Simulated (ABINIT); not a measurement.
# HgTe in ABINIT: convergence with k mesh

Input of the first run (k mesh 1 × 1 × 1); the others differ in this setting and in those tied to it:

File run.abi:

```
# Pseudopotentials
pp_dirpath "./"
pseudos "Hg.LDA_PW-JTH.xml, Te.LDA_PW-JTH.xml"

# Structure
acell 4.5807373659 4.5807373659 4.5807373659 Angstrom
rprim
    -0.6648717787     0.6648717787     0.3404277249
     0.6648717787    -0.6648717787     0.3404277249
     0.6648717787     0.6648717787    -0.3404277249
ntypat 2
znucl 80 52
natom 2
typat 1 2
xcart
    -0.0000978410     5.8049724746     1.4989693247
     0.0009093462    -0.0210761120    -0.0183648179
chkprim 0
chksymtnons 0
tolsym 1.0e-6

# Plane-wave basis
ecut 19.0
pawecutdg 38.0

# k points
kptopt 1
ngkpt 1 1 1
nshiftk 1
shiftk 0.0 0.0 0.0

# Exchange and correlation
ixc 7

# Bands and occupations
nband 13
occopt 4
tsmear 0.00183747

# SCF cycle
nstep 100
tolvrs 1.0e-9

# Output
iomode 3
prtwf 0
prtden 0
prteig 0
prtebands 0
enunit 2
```

Potentials or basis: JTH PAW LDA v2.0.

Command:

```bash
$ abinit run.abi > log 2>&1
```

The cell isn't the ideal one: atoms moved at random, drawn with an rms of 0.05 Å.

The cell comes from a database or a generator and needn't be the stable form of this composition.

Hardware: 1 thread of Arm Neoverse V1, on a shared host.

Task: The values tried are 1 × 1 × 1, 2 × 2 × 2, 3 × 3 × 3, 4 × 4 × 4, 5 × 5 × 5, 6 × 6 × 6, 7 × 7 × 7, 9 × 9 × 9, 10 × 10 × 10, loosest first. From which on does the largest force stay within 0.005 eV/Å of the tightest run that finished?

Result: From 9 × 9 × 9 on.

```csv
k mesh,energy less the tightest run (meV/atom),pressure (GPa),largest force (eV/Å),gap on the mesh (eV),SCF cycles,CPU time (s),peak memory (GiB)
1 × 1 × 1,-1216.24,-15.13,0.355,4.928,20,3,0.09
2 × 2 × 2,84.59,-3.13,0.220,0.000,25,9.1,0.09
3 × 3 × 3,-280.65,-6.81,0.034,0.000,18,17,0.1
4 × 4 × 4,-2.58,-5.00,0.011,0.000,20,41,0.11
5 × 5 × 5,71.96,-4.67,0.049,0.000,20,77,0.13
6 × 6 × 6,50.25,-4.83,0.057,0.000,23,150,0.17
7 × 7 × 7,-27.74,-5.02,0.050,0.000,21,220,0.22
9 × 9 × 9,-20.84,-5.08,0.032,0.000,20,430,0.35
10 × 10 × 10,0.00,-4.82,0.032,0.000,21,620,0.46
```

Against the tightest run, the gap on the mesh stays within 0.01 eV from 2 × 2 × 2 on. Not settled before the last step: the energy (to 1 meV/atom), the pressure (to 0.1 GPa). Meshes of other sizes hit other points, so gaps and Fermi surfaces needn't settle smoothly. The tightest run that finished is the yardstick and may itself not be fully converged.

Spin-orbit coupling is left out, which matters for the levels of Hg, Te.
